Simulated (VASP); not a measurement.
# Cs: how does this run end? (local potentials)

Cs, Im-3m (no. 229), 1 atom in the cell. PBE, local potentials; PAW potentials Cs_sv (PBE set).

INCAR.step1:
```
PREC = Accurate ; ENCUT = 500
EDIFF = 1E-6 ; ISMEAR = 0
SIGMA = 0.05 ; LASPH = T
LREAL = F ; ALGO = Normal
NELM = 120 ; LWAVE = T
LCHARG = F ; NBANDS = 10
KPAR = 2 ; GGA = PE
LVHAR = T
```

INCAR.step2, as INCAR.step1 but for:
```
- LWAVE = T
+ ISTART = 1
+ LWAVE = F
+ LVTOT = T
```

KPOINTS:
```
Automatic mesh
0
Gamma
  5 5 5
  0 0 0
```

POSCAR:
```
Cs
1.0
   -3.1284650614      3.1284650614      3.1284650614
    3.1284650614     -3.1284650614      3.1284650614
    3.1284650614      3.1284650614     -3.1284650614
Cs
1
Direct
    0.0000000000      0.0000000000      0.0000000000
```

Commands (each step's output is kept before the next begins):
```
cat potpaw_PBE.64/Cs_sv/POTCAR > POTCAR
cp INCAR.step1 INCAR
mpirun -np 2 vasp_std > vasp.out
cp INCAR.step2 INCAR
mpirun -np 2 vasp_std > vasp.out
```

## Answer

The run ends normally, but its results are wrong: mean exchange-correlation potential 0.000 in place of -5.252 eV.

Cause: both potential tags set, so the file holds the electrostatic part alone. LVTOT writes the whole local potential to LOCPOT, and LVHAR leaves out exchange and correlation.

Changes that mend it:
```
(step 2)
- LVHAR = True
```

The working inputs serve as the yardstick here. Their own meshes and cutoffs needn't be converged.

Run times: 3 timed runs behind this took 12 s to 3.8 min of wall time each, on 2 MPI ranks of AMD EPYC 7R43 (Zen 3). Of these: PBE relaxation, 3.8 min. The hosts were shared with other jobs.
